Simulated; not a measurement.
# CsFeS2: which magnetic order is lowest?

```xyz
8
Lattice="-2.7100 3.5650 5.9600 2.7100 -3.5650 5.9600 2.7100 3.5650 -5.9600" Properties=species:S:1:pos:R:3 pbc="T T T"
Cs    0.0000    0.0000    3.9217
Cs    0.0000    0.0000    7.9983
Fe    4.1084    0.0000    0.0000
Fe    1.3116    0.0000    0.0000
S     0.0000    5.3903    0.0000
S     0.0000    1.7397    0.0000
S     2.7100    0.0000    1.7999
S     0.0000    3.5650    4.1601
```

All energies were calculated with an electronic-structure code (PBE; 420 eV; 5×5×5 Γ-centred mesh; fermi-dirac occupations of width 0.050 eV). The atoms are fixed and numbered as listed; spin is collinear, without spin-orbit coupling.

Different starts of the self-consistent cycle ended in different solutions. Their moments in μB:

```tsv
state	Fe3	Fe4	other atoms together	size of the net moment a cell
A	2.21	2.21	0.41	5.62
B	2.75	-2.75	0.00	0.00
C	0.00	0.00	0.00	0.00
```

Site moments are taken in small spheres that don't touch (radius about 0.4 of the atom's shortest bond), so those of the magnetic atoms read low, and they needn't add up to the net moment. State C was run without spin polarisation.

Question: Rank the states by energy at zero smearing.

Answer: State B (antiparallel, compensated) is lowest; A (parallel moments) lies 102 meV above it, C (without moments) lies 165 meV above it, all counted an atom of the cell.

Question: How much does the cell gain by forming moments?

Answer: 165 meV an atom of the cell, or 661 meV for each Fe atom, against state C, which has none. A run without spin would miss this and give wrong energies and forces. That state isn't the paramagnet, which keeps its moments, so this is no ordering energy.

The cell is that of a Crystallography Open Database entry, unchanged.

Caveats: only orders that fit this cell and collinear spins were tried, so the true order may need a larger cell or canted moments; atoms and cell are not relaxed, and each state would relax in its own way; semilocal functionals without U often misplace the states of 3d oxides, halides and chalcogenides; the k mesh is coarse, so differences of a few meV are uncertain where a state is a metal; one start a pattern, so a lower state of the same pattern may exist; the atoms stand off equilibrium, with forces up to 0.9 eV/Å.
